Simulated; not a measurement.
A run of the program is set up as follows.

input.yaml

```yaml
crystal:
  lattice:
    - [0.0, 3.5495, 3.5495]
    - [3.5495, 0.0, 3.5495]
    - [3.5495, 3.5495, 0.0]
  atoms:
    - { symbol: Yb, position: [0.75, 0.75, 0.75], spin: 1.5 }
    - { symbol: Yb, position: [0.5, 0.5, 0.5], spin: 1.5 }
    - { symbol: Ni, position: [0.125, 0.625, 0.125], spin: 1.5 }
    - { symbol: Ni, position: [0.125, 0.125, 0.625], spin: 1.5 }
    - { symbol: Ni, position: [0.625, 0.125, 0.125], spin: 1.5 }
    - { symbol: Ni, position: [0.125, 0.125, 0.125], spin: 1.5 }
hamiltonian:
  xc: pbe
  pseudopotentials: { kind: paw }
magnetization:
  spin_polarized: true
  initial_magnetization: 9.0
  spin_locking: { lock_magnetization: hard }
kpoints:
  mp_grid: { grid: [6, 6, 6] }
scf:
  occupations: { method: fermi_dirac, width: 0.05 }
  lower_state_search: "off"
output:
  forces: true
  stress: true
  eigenvalues: true
```

Potentials or basis: built-in PAW.

Run with:

```sh
$ dft run input.yaml --threads 2 --pin off --max-ram 5632MiB --backend cpu --events-out ev --progress --plain --runs-dir out
```

(1) Predict the pressure.

Results:

(1) 11.4 GPa.

Caveat: spin-orbit coupling is left out, which moves the levels of the heavy elements; the total moment is fixed, so each spin has its own Fermi level; without U or exact exchange the f levels are misplaced, which can close gaps and shift moments and volumes; the thresholds are loose for stress.

Timing: a run of the PBE single point behind this (6 atoms in its input) took 21 s on 2 threads of Arm Neoverse V1, with a peak memory of 0.5 GiB. The host was shared with other jobs. The program was a development build.
